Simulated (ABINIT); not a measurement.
# NbRh (Pmma) in ABINIT: equation of state

Aim: energy against volume of NbRh in PBEsol, for its equilibrium volume and stiffness.

All numbers are computed with ABINIT 10.8.3 (patched build); they aren't measurements. Logs are shortened: lines on timing, memory, paths and dates and some standing lists are left out, and cuts for length are marked. The log counts tension as positive stress, the text compression.

**1. The crystal as given**

Symmetry: Pmma, No. 51, orthorhombic system. The conventional cell has a = 4.510 Å, b = 2.813 Å, c = 4.808 Å, α = 90.00°, β = 90.00°, γ = 90.00°. Around Rh (site symmetry mm2) lie 8 Nb at 2.74 to 2.83 Å and 4 Rh at 2.80 to 2.81 Å. Nb (site symmetry mm2) is surrounded by 8 Rh at 2.74 to 2.83 Å and 4 Nb at 2.81 to 2.85 Å.

**2. Equation of state, PBEsol**

run.abi

```
# Datasets: one volume each
ndtset 7
scalecart1 3*0.9795861087
scalecart2 3*0.9864848297
scalecart3 3*0.9932883884
scalecart4 3*1.0000000000
scalecart5 3*1.0066227096
scalecart6 3*1.0131594038
scalecart7 3*1.0196128224

# Pseudopotentials
pp_dirpath "./"
pseudos "Rh.GGA_PBE-JTH.xml, Nb.GGA_PBE-JTH.xml"

# Structure
acell 4.51 2.813 4.808 Angstrom
rprim
     1.0000000000     0.0000000000     0.0000000000
     0.0000000000     1.0000000000     0.0000000000
     0.0000000000     0.0000000000     1.0000000000
ntypat 2
znucl 45 41
natom 4
typat 1 1 2 2
chkprim 0
chksymtnons 0
tolsym 1.0e-6
xred
     0.7500000000     0.5000000000     0.3280000000
     0.2500000000     0.5000000000     0.6720000000
     0.7500000000     0.0000000000     0.8180000000
     0.2500000000     0.0000000000     0.1820000000

# Plane-wave basis
ecut 435.382180 eV
pawecutdg 32.0
pawxcdev 0

# k points
kptopt 1
ngkpt 6 9 6
nshiftk 1
shiftk 0.0 0.0 0.0

# Exchange and correlation
ixc -116133

# Bands and occupations
nband 36
occopt 3
tsmear 0.05 eV

# SCF cycle
nstep 100
tolvrs 1.0e-9

# Output
iomode 3
prtwf 0
prtden 0
prteig 0
prtebands 0
```

Potentials or basis: JTH PAW PBE v2.0.

Launch:

```console
mpirun --bind-to none -np 4 abinit run.abi > log 2>&1
```

run.abo:

```text
.Version 10.8.3 of ABINIT
 DATASET    1 : space group Pm m a (# 51); Bravais oP (primitive ortho.)
================================================================================
 Values of the parameters that define the memory need for DATASET  1.
     intxc =       0    ionmov =       0      iscf =      17    lmnmax =      18
     lnmax =       6     mgfft =      36  mpssoang =       3    mqgrid =    3001
     natom =       4  nloc_mem =       2    nspden =       1   nspinor =       1
    nsppol =       1      nsym =       8    n1xccc =       1    ntypat =       2
    occopt =       3   xclevel =       2
       mpw =        1204          nfft =       23040          nkpt =          80
Pmy_natom=         1
 PAW method is used; the additional fine FFT grid is defined by:
   mgfftf=        48    nfftf =     64800
================================================================================
================================================================================
[... 77 lines left out ...]
================================================================================
 Values of the parameters that define the memory need for DATASET  7.
     intxc =       0    ionmov =       0      iscf =      17    lmnmax =      18
     lnmax =       6     mgfft =      36  mpssoang =       3    mqgrid =    3001
     natom =       4  nloc_mem =       2    nspden =       1   nspinor =       1
    nsppol =       1      nsym =       8    n1xccc =       1    ntypat =       2
    occopt =       3   xclevel =       2
       mpw =        1352          nfft =       23040          nkpt =          80
Pmy_natom=         1
 PAW method is used; the additional fine FFT grid is defined by:
   mgfftf=        48    nfftf =     69120
================================================================================
================================================================================

--------------------------------------------------------------------------------
------------- Echo of variables that govern the present computation ------------
--------------------------------------------------------------------------------
 -outvars: echo values of preprocessed input variables --------
            acell      8.5226648278E+00  5.3157995922E+00  9.0858032134E+00 Bohr
              amu      1.02905500E+02  9.29063800E+01
          chkprim           0
      chksymtnons           0
             ecut      1.60000000E+01 Hartree
                       outvar_i_n : Printing only first  50 k-points.
              ixc     -116133
           jdtset        1    2    3    4    5    6    7
                       outvar_i_n : Printing only first  50 k-points.
         kptrlatt        6    0    0      0    9    0      0    0    6
          kptrlen1     4.68655509E+01
          kptrlen2     4.71956009E+01
          kptrlen3     4.75210981E+01
          kptrlen4     4.78421963E+01
          kptrlen5     4.81590413E+01
          kptrlen6     4.84717711E+01
          kptrlen7     4.87805168E+01
            natom           4
            nband          36
           ndtset           7
            ngfft          32      20      36
          ngfftdg1         45      30      48
          ngfftdg2         45      30      48
          ngfftdg3         45      30      48
          ngfftdg4         45      30      48
          ngfftdg5         45      30      48
          ngfftdg6         45      30      48
          ngfftdg7         48      30      48
             nkpt          80
            nstep         100
             nsym           8
           ntypat           2
                       prtocc : prtvol=0, do not print more k-points.
           occopt           3
        pawecutdg      3.20000000E+01 Hartree
         pawxcdev           0
           prtden           0
        prtebands           0
           prteig           0
            prtwf           0
            rprim1     9.7958610870E-01  0.0000000000E+00  0.0000000000E+00
                       0.0000000000E+00  9.7958610870E-01  0.0000000000E+00
                       0.0000000000E+00  0.0000000000E+00  9.7958610870E-01
            rprim2     9.8648482970E-01  0.0000000000E+00  0.0000000000E+00
                       0.0000000000E+00  9.8648482970E-01  0.0000000000E+00
                       0.0000000000E+00  0.0000000000E+00  9.8648482970E-01
[... 20 lines left out ...]
           useylm           1
                       outvars : Printing only first  50 k-points.
           xangst1     3.3134500127E+00  1.3777878619E+00  1.5448308035E+00
                       1.1044833376E+00  1.3777878619E+00  3.1650192071E+00
                       3.3134500127E+00  0.0000000000E+00  3.8526573087E+00
                       1.1044833376E+00  0.0000000000E+00  8.5719270193E-01
           xangst2     3.3367849365E+00  1.3874909130E+00  1.5557102521E+00
                       1.1122616455E+00  1.3874909130E+00  3.1873088091E+00
                       3.3367849365E+00  0.0000000000E+00  3.8797895921E+00
                       1.1122616455E+00  0.0000000000E+00  8.6322946914E-01
           xangst3     3.3597979738E+00  1.3970601183E+00  1.5664396274E+00
                       1.1199326579E+00  1.3970601183E+00  3.2092909440E+00
                       3.3597979738E+00  0.0000000000E+00  3.9065476074E+00
                       1.1199326579E+00  0.0000000000E+00  8.6918296400E-01
           xangst4     3.3825000000E+00  1.4065000000E+00  1.5770240000E+00
                       1.1275000000E+00  1.4065000000E+00  3.2309760000E+00
                       3.3825000000E+00  0.0000000000E+00  3.9329440000E+00
                       1.1275000000E+00  0.0000000000E+00  8.7505600000E-01
           xangst5     3.4049013152E+00  1.4158148411E+00  1.5874681720E+00
[... 24 lines left out ...]
                       2.1306662070E+00  2.6578997961E+00  6.1056597594E+00
                       6.3919986209E+00  0.0000000000E+00  7.4321870285E+00
                       2.1306662070E+00  0.0000000000E+00  1.6536161848E+00
            xcart5     6.4343309715E+00  2.6755022946E+00  2.9998800786E+00
                       2.1447769905E+00  2.6755022946E+00  6.1460957709E+00
                       6.4343309715E+00  0.0000000000E+00  7.4814082449E+00
                       2.1447769905E+00  0.0000000000E+00  1.6645676046E+00
            xcart6     6.4761135118E+00  2.6928761728E+00  3.0193603651E+00
                       2.1587045039E+00  2.6928761728E+00  6.1860066016E+00
                       6.4761135118E+00  0.0000000000E+00  7.5299901788E+00
                       2.1587045039E+00  0.0000000000E+00  1.6753767879E+00
            xcart7     6.5173637546E+00  2.7100287127E+00  3.0385924783E+00
                       2.1724545849E+00  2.7100287127E+00  6.2254089799E+00
                       6.5173637546E+00  0.0000000000E+00  7.5779531928E+00
                       2.1724545849E+00  0.0000000000E+00  1.6860482654E+00
             xred      7.5000000000E-01  5.0000000000E-01  3.2800000000E-01
                       2.5000000000E-01  5.0000000000E-01  6.7200000000E-01
                       7.5000000000E-01  0.0000000000E+00  8.1800000000E-01
                       2.5000000000E-01  0.0000000000E+00  1.8200000000E-01
            znucl       45.00000   41.00000

================================================================================

 chkinp: Checking input parameters for consistency, jdtset=   1.

 chkinp: Checking input parameters for consistency, jdtset=   2.
[... 36 lines left out ...]
 getcut: wavevector=  0.0000  0.0000  0.0000  ngfft=  45  30  48
         ecut(hartree)=     32.000   => boxcut(ratio)=   2.06964

--- Pseudopotential description ------------------------------------------------
- pspini: atom type   1  psp file is ./Rh.GGA_PBE-JTH.xml
 Pseudopotential format is: paw10
 basis_size (lnmax)=  6 (lmn_size= 18), orbitals=   0   0   1   1   2   2
 Spheres core radius: rc_sph= 2.21251062
 Shapefunction is SIN type: shapef(r)=[sin(pi*r/rshp)/(pi*r/rshp)]**2
 Radius for shape functions =  2.00372819
 Compensation charge density is not taken into account in XC energy/potential

- pspini: atom type   2  psp file is ./Nb.GGA_PBE-JTH.xml
 Pseudopotential format is: paw10
 basis_size (lnmax)=  6 (lmn_size= 18), orbitals=   0   0   1   1   2   2
 Spheres core radius: rc_sph= 2.22094190
 Shapefunction is BESSEL type: shapef(r,l)=aa(1,l)*jl(q(1,l)*r)+aa(2,l)*jl(q(2,l)*r)
 Radius for shape functions =  1.90969629
 Compensation charge density is not taken into account in XC energy/potential

   4.52140422E+03                                ecore*ucvol(ha*bohr**3)
--------------------------------------------------------------------------------

================================================================================

--- !BeginCycle
iteration_state: {dtset: 1, }
solver: {iscf: 17, nstep: 100, nline: 4, wfoptalg: 10, }
tolerances: {tolvrs: 1.00E-09, }
...
[... 1388 lines left out ...]
-Cartesian components of stress tensor (GPa)         [Pressure= -1.1393E+01 GPa]
- sigma(1 1)=  1.16869971E+01  sigma(3 2)=  0.00000000E+00
- sigma(2 2)=  1.46462033E+01  sigma(3 1)=  0.00000000E+00
- sigma(3 3)=  7.84693787E+00  sigma(2 1)=  0.00000000E+00

== END DATASET(S) ==============================================================
================================================================================

 -outvars: echo values of variables after computation  --------
            acell      8.5226648278E+00  5.3157995922E+00  9.0858032134E+00 Bohr
           etotal1    -3.3791107712E+02
           etotal2    -3.3791563302E+02
           etotal3    -3.3791844785E+02
           etotal4    -3.3791969644E+02
           etotal5    -3.3791954435E+02
           etotal6    -3.3791811771E+02
           etotal7    -3.3791555824E+02
            fcart1    -0.0000000000E+00  7.5745915768E-32 -1.4465502869E-02
                      -0.0000000000E+00 -2.2723774730E-31  1.4465502869E-02
                      -8.1165648593E-22 -1.1361887365E-30 -4.5698818603E-03
                       8.1165648593E-22  1.2876805681E-30  4.5698818603E-03
            fcart2    -0.0000000000E+00 -2.4069186151E-30 -1.3674190636E-02
                      -0.0000000000E+00  2.4069186151E-30  1.3674190636E-02
                      -1.6119607615E-21 -0.0000000000E+00 -5.7088422416E-03
                       1.6119607615E-21 -0.0000000000E+00  5.7088422416E-03
            fcart3    -8.0045979389E-22 -0.0000000000E+00 -1.2986474149E-02
                       2.4013793817E-21 -0.0000000000E+00  1.2986474149E-02
[... 66 lines left out ...]
                       1.1275000000E+00  1.4065000000E+00  3.2309760000E+00
                       3.3825000000E+00  0.0000000000E+00  3.9329440000E+00
                       1.1275000000E+00  0.0000000000E+00  8.7505600000E-01
           xangst5     3.4049013152E+00  1.4158148411E+00  1.5874681720E+00
                       1.1349671051E+00  1.4158148411E+00  3.2523738158E+00
                       3.4049013152E+00  0.0000000000E+00  3.9589907460E+00
                       1.1349671051E+00  0.0000000000E+00  8.8085124177E-01
           xangst6     3.4270116834E+00  1.4250087014E+00  1.5977766956E+00
                       1.1423372278E+00  1.4250087014E+00  3.2734937179E+00
                       3.4270116834E+00  0.0000000000E+00  3.9846991982E+00
                       1.1423372278E+00  0.0000000000E+00  8.8657121525E-01
           xangst7     3.4488403718E+00  1.4340854347E+00  1.6079538916E+00
                       1.1496134573E+00  1.4340854347E+00  3.2943445585E+00
                       3.4488403718E+00  0.0000000000E+00  4.0100801322E+00
                       1.1496134573E+00  0.0000000000E+00  8.9221831792E-01
             xred      7.5000000000E-01  5.0000000000E-01  3.2800000000E-01
                       2.5000000000E-01  5.0000000000E-01  6.7200000000E-01
                       7.5000000000E-01  0.0000000000E+00  8.1800000000E-01
                       2.5000000000E-01  0.0000000000E+00  1.8200000000E-01
 Calculation completed.
```

Run time: 3.7 min. Hardware: 4 MPI ranks of Intel Xeon 6975P-C (Granite Rapids), shared host; peak memory 0.56 GiB.

Results:

```
Equilibrium volume                        : 15.36 Å³/atom
Bulk modulus at fixed shape and positions : 243 GPa
Pressure derivative of the bulk modulus   : 4.3
```

Energy against volume, from the lowest point:
```tsv
volume (Å³/atom)	energy (meV/atom)
14.334	58.64
14.639	27.64
14.944	8.49
15.249	0.00
15.554	1.03
15.859	10.74
16.164	28.15
```

Caveat: pressures at fixed basis lie under the slope of the energies; the cell was scaled at fixed shape and fractional positions, which overstates the stiffness of a crystal with free parameters, most of all of layers and chains; the PAW data sets were made with another functional, which shifts forces and pressure a little.
